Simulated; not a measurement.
What a change of settings does to a run on NbIr

The cell comes from COD entry 2310164, which wasn't checked; take it as a given geometry. The listed cell was then made from it by scaling, straining or moving an atom.

First run: DFT, r2SCAN, all-electron LAPW, scalar-relativistic.

Command: `dft run input.yaml --threads 1 --pin off --max-ram 2048MiB --backend cpu --events-out ev --progress --plain --runs-dir out` The run took 98 s on 1 thread of Arm Neoverse V2 (shared host), peak memory 1.2 GiB.

```yaml
crystal:
  lattice:
    - [2.8095087951, 0.0, 0.0]
    - [0.0, 2.8095087951, 0.0]
    - [0.0, 0.0, 3.8107908973]
  atoms:
    - { symbol: Nb, position: [0.5, 0.5, 0.5] }
    - { symbol: Ir, position: [0.0, 0.0, 0.0] }
kpoints:
  mp_grid: { grid: [14, 14, 11] }
scf:
  occupations: { method: fermi_dirac, width: 0.08 }
hamiltonian:
  xc: r2scan
  pseudopotentials: { kind: all_electron, lapw: { basis_error: 0.00025 } }
output:
  forces: true
  stress: true
  eigenvalues: true
```

Result: converged; pressure 16.01 GPa; no gap on the k mesh; 11 SCF iterations.

Spin–orbit coupling is left out, though it moves levels of the heavy atoms by tenths of an eV or more.

The input is then changed:

```diff
@@ -14,4 +14,5 @@
   xc: r2scan
   pseudopotentials: { kind: all_electron, lapw: { basis_error: 0.00025 } }
+  hubbard: { sites: [{ species: Ir, l: d, u_eff: 3.0 }], double_counting: fll }
 output:
   forces: true
```

(1) Predict the outcome of the changed run.

## Answers

(1) It converged; pressure 16.25 GPa; no gap on the k mesh; 11 SCF iterations.
